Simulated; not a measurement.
**EuZn2Sb2 (P-3m1): a single-point run**

Wanted: a converged single-point run for EuZn2Sb2 (P-3m1), and a check of what comes out. The structure is shown as the input types it.

Method: DFT PBE, scalar-relativistic, plane waves, PAW.

3 further runs of the same task are left out: 3 that didn't finish. Runs told in other sessions of the task aren't counted.

### Step 1. The starting structure

It takes space group P-3m1 (No. 164, trigonal). The conventional cell has a = 2.412 Å, b = 2.412 Å, c = 3.941 Å, α = 90.00°, β = 90.00°, γ = 120.00°. Around Eu (site symmetry -3m) lie 6 Sb at 1.74 Å and 6 Zn at 1.99 Å. Sb (site symmetry 3m) has 4 Zn at 1.44 to 1.48 Å and 3 Eu at 1.74 Å in its first shell of neighbours. Around Zn (site symmetry 3m) lie 4 Sb at 1.44 to 1.48 Å.

As a file:

```
CELL_PARAMETERS angstrom
2.41168 0.00000 0.00000
-1.20584 2.08858 0.00000
0.00000 0.00000 3.94108
ATOMIC_POSITIONS crystal
Eu 0.00000 0.00000 0.00000
Sb 0.66667 0.33333 0.73645
Sb 0.33333 0.66667 0.26355
Zn 0.66667 0.33333 0.35981
Zn 0.33333 0.66667 0.64019
```

### Step 2. The run

The input, input.yaml:

```yaml
crystal:
  lattice:
    - [2.41168395, 0.0, 0.0]
    - [-1.20584197, 2.08857956, 0.0]
    - [0.0, 0.0, 3.94107886]
  atoms:
    - { symbol: Eu, position: [0.0, 0.0, 0.0], spin: 7.0 }
    - { symbol: Sb, position: [0.6666666666667, 0.3333333333333, 0.7364469627] }
    - { symbol: Sb, position: [0.3333333333333, 0.6666666666667, 0.2635530373] }
    - { symbol: Zn, position: [0.6666666666667, 0.3333333333333, 0.3598080325] }
    - { symbol: Zn, position: [0.3333333333333, 0.6666666666667, 0.6401919675] }
basis:
  ecutwfc: 420
  ecutrho_ratio: 4
kpoints:
  mp_grid: { grid: [8, 8, 4] }
hamiltonian:
  xc: pbe
scf:
  occupations: { method: gaussian, width: 0.05 }
  max_iter: 50
output:
  forces: true
  stress: true
magnetization:
  spin_polarized: true
```

The run is started by

```sh
dft run input.yaml --threads 4 --pin off --max-ram 7168MiB --backend cpu --events-out ev --progress --plain --runs-dir out
```

Q: Will this input give a usable result? If not, why, and what should change?

The program finished normally. It gives a pressure of 5642 GPa and a largest force of 59.3 eV/Å, which is large; a structure far from rest gives such values too, whatever the setting.

Lengths in ångström are taken as bohr, or scaled as if they were, so every distance is 0.53 of its value. The shortest distance in the input is 1.44 Å, between atoms 2 (Sb) and 5 (Zn).

Fix: remove the wrong conversion.

Of two timed runs behind this (inputs of 5 atoms), the shorter took 14 s of wall time and the longer 61 s, on 4 threads of Arm Neoverse V2. The hosts were shared, and the program was a development build.
